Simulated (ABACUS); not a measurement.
# TlI under changes of volume

One of the cells (36.991 Å³/atom); the others are scaled copies at fixed shape and fractional positions:

```
Tl I
1.0
     4.19800    0.00000    0.00000
     0.00000    4.19800    0.00000
     0.00000    0.00000    4.19800
Tl I
1 1
Direct
  0.00000 0.00000 0.00000
  0.50000 0.50000 0.50000
```

- Program: ABACUS 3.10.1
- Functional: PBEsol
- Potentials or basis: PseudoDojo NC SR 0.4.1 PBEsol standard
- Cutoff: 966 eV
- Density cutoff: 3864 eV
- Basis: plane waves
- k mesh: 6 × 6 × 6
- Occupations: fermi-dirac, width 0.05 eV
- Spin: no spin polarisation

```csv
volume (Å³/atom),energy over the lowest point (meV/atom),pressure (GPa),gap on the mesh (eV)
34.772,?,?,?
35.511,0.00,-0.1,1.37
36.251,1.33,-0.5,1.45
36.991,4.57,-0.9,1.52
37.731,9.49,-1.2,1.59
38.471,15.87,-1.5,1.65
39.211,23.55,-1.8,1.71
```

What does the run at 34.772 Å³/atom give?

Energy over the lowest point 0.86 meV/atom; pressure 0.4 GPa; gap on the mesh 1.29 eV.

Worked out: A Birch-Murnaghan fit of order 3 (a polynomial in V^(-2/3)) to the other rows has its minimum at 35.41 Å³/atom, just outside them, with B0 = V·E''(V) = 23 GPa and B' = 5.2. It gives 0.84 meV/atom at 34.772 Å³/atom, against the run's 0.86, and -dE/dV = 0.4 GPa, against 0.4. A straight line through the other rows of the gap, of slope 3.42 eV per unit of ln V, extrapolates to 1.30 eV, against the run's 1.29.

Energies are extrapolated to zero smearing.

Caveats: spin-orbit coupling is left out, which as a rule narrows the gap of such compounds by several tenths of an eV.

A mesh can miss the band edges.

Time and hardware: 7 timed runs behind this (PBEsol equation of state; inputs of 2 atoms) took 19 to 20 s of wall time each (median 20 s), on 4 MPI ranks of Intel Xeon at 2.5 GHz (Skylake/Cascade Lake). Launch command: `OMP_NUM_THREADS=1 mpirun -np 4 abacus > log`. The hosts were shared with other jobs.
